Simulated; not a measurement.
# SrSi2 under changes of volume

One of the cells (22.627 Å³/atom); the others are scaled copies at fixed shape and fractional positions:

```
Sr Si
1.0
    -2.21450    2.21450    6.92100
     2.21450   -2.21450    6.92100
     2.21450    2.21450   -6.92100
Sr Si
2 4
Direct
  0.00000 0.00000 0.00000
  0.75000 0.25000 0.50000
  0.58397 0.58397 0.00000
  0.33397 0.83397 0.50000
  0.16603 0.66603 0.50000
  0.41603 0.41603 0.00000
```

* Program: an electronic-structure code
* Functional: PBE
* Potentials or basis: built-in PAW
* Cutoff: 420 eV (not typed: the program's choice for these potentials)
* k mesh: 9 × 9 × 9
* Occupations: fermi-dirac, width 0.05 eV
* Spin: no spin polarisation

| volume (Å³/atom) | energy over the lowest point (meV/atom) | pressure (GPa) | largest force (eV/Å) |
| --- | --- | --- | --- |
| 21.269 | 22.92 | 4.9 | 0.203 |
| 21.722 | 11.51 | 3.3 | 0.156 |
| 22.175 | 4.17 | 2.0 | 0.115 |
| 22.627 | ? | ? | ? |
| 23.080 | 0.00 | -0.3 | 0.044 |
| 23.532 | 2.43 | -1.3 | 0.012 |
| 23.985 | 7.45 | -2.2 | 0.019 |

What does the run at 22.627 Å³/atom give?

Energy over the lowest point 0.47 meV/atom; pressure 0.7 GPa; largest force 0.078 eV/Å.

Worked out: A Birch-Murnaghan fit of order 3 (a polynomial in V^(-2/3)) to the other rows has its minimum at 22.92 Å³/atom with B0 = V·E''(V) = 54 GPa and B' = 4.7 at fixed shape and positions, which overstates the stiffness. It gives 0.47 meV/atom at 22.627 Å³/atom, against the run's 0.47, and -dE/dV = 0.7 GPa, against 0.7.

Energies are extrapolated to zero smearing.

Timing: 7 timed runs behind this (PBE single point; inputs of 6 atoms) took 6.9 to 10 s of wall time each (median 9.8 s), on 2 threads of Arm Neoverse V1. Launch command: `dft run input.yaml --threads 2 --pin off --max-ram 5120MiB --backend cpu --events-out ev --progress --plain --runs-dir out`. The hosts were shared with other jobs. The program was a development build.
